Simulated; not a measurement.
Li interstitial in ZnS

The calculation used DFT PBE, scalar-relativistic, plane waves, PAW. Settings: 420 eV cutoff, 2×2×2 k-mesh, shifted by half a step, Gaussian smearing of 0.01 eV, collinear spin in charge 0 alone.

Host crystal, relaxed:

```
Zn S
1.0
     0.00000    2.72115    2.72115
     2.72115    0.00000    2.72115
     2.72115    2.72115    0.00000
Zn S
1 1
Direct
  0.00000 0.00000 0.00000
  0.25000 0.25000 0.25000
```

Supercell of 32 atoms, rows in host cell vectors: 1 1 -3; 1 1 1; 1 -3 1. Atoms relax at the host's cell, keeping the symmetry that the supercell leaves at the site. The cell is small, so energies carry finite-size errors of tenths of an eV. The host's Kohn–Sham gap is 2.02 eV.

Defect: Li interstitial at (0.500, 0.500, 0.500) of the host cell, charge 0.

Problem. Give the relaxed supercell.

Solution.
```
CELL_PARAMETERS angstrom
-5.44231 -5.44231 5.44231
5.44231 5.44231 5.44231
-5.44231 5.44231 -5.44231
ATOMIC_POSITIONS crystal
Zn 0.25852 0.50000 0.25852
Zn 0.49615 0.50000 0.00000
Zn 0.25852 0.75852 0.00000
Zn 0.74148 0.50000 0.74148
Zn 0.50000 0.75000 0.75000
Zn 0.25000 0.00000 0.75000
Zn 0.00000 0.50000 0.49615
Zn 0.75000 0.75000 0.50000
Zn 0.50385 0.00385 0.50385
Zn 0.25000 0.25000 0.50000
Zn 0.00000 0.75852 0.25852
Zn 0.75000 0.00000 0.25000
Zn 0.50000 0.25000 0.25000
Zn 0.00000 0.99615 0.00000
Zn 0.74148 0.24148 0.00000
Zn 0.00000 0.24148 0.74148
S 0.00000 0.25066 0.00000
S 0.25219 0.24950 0.74950
S 0.00000 0.50000 0.75066
S 0.49732 0.24781 0.49732
S 0.25050 0.50000 0.50268
S 0.00000 0.75050 0.50268
S 0.74950 0.24950 0.25219
S 0.50268 0.50000 0.25050
S 0.24934 0.74934 0.24934
S 0.00000 0.00268 0.25050
S 0.75066 0.50000 0.00000
S 0.50268 0.75050 0.00000
S 0.25050 0.00268 0.00000
S 0.74950 0.75219 0.74950
S 0.49732 0.99732 0.74781
S 0.74781 0.99732 0.49732
Li 0.00000 0.50000 0.00000
```
Around the defect: 4 S at 2.35 Å, 6 Zn at 2.81 Å. The run ended with a moment of 0.50 μB, which may not be the ground spin state.

Wall-clock times, where recorded: PBE single point (32 atoms), 16 s on 4 threads of Arm Neoverse V1; PBE relaxation (2 runs, 33 atoms), 22 to 93 s each on 4 threads of Arm Neoverse V2. Launch command: `dft run input.yaml --threads 4 --pin off --max-ram 6144MiB --backend cpu --events-out ev --progress --plain --runs-dir out`. Each time covers all that its run computed. The machines were shared, so the times are rough. The program was a development build.
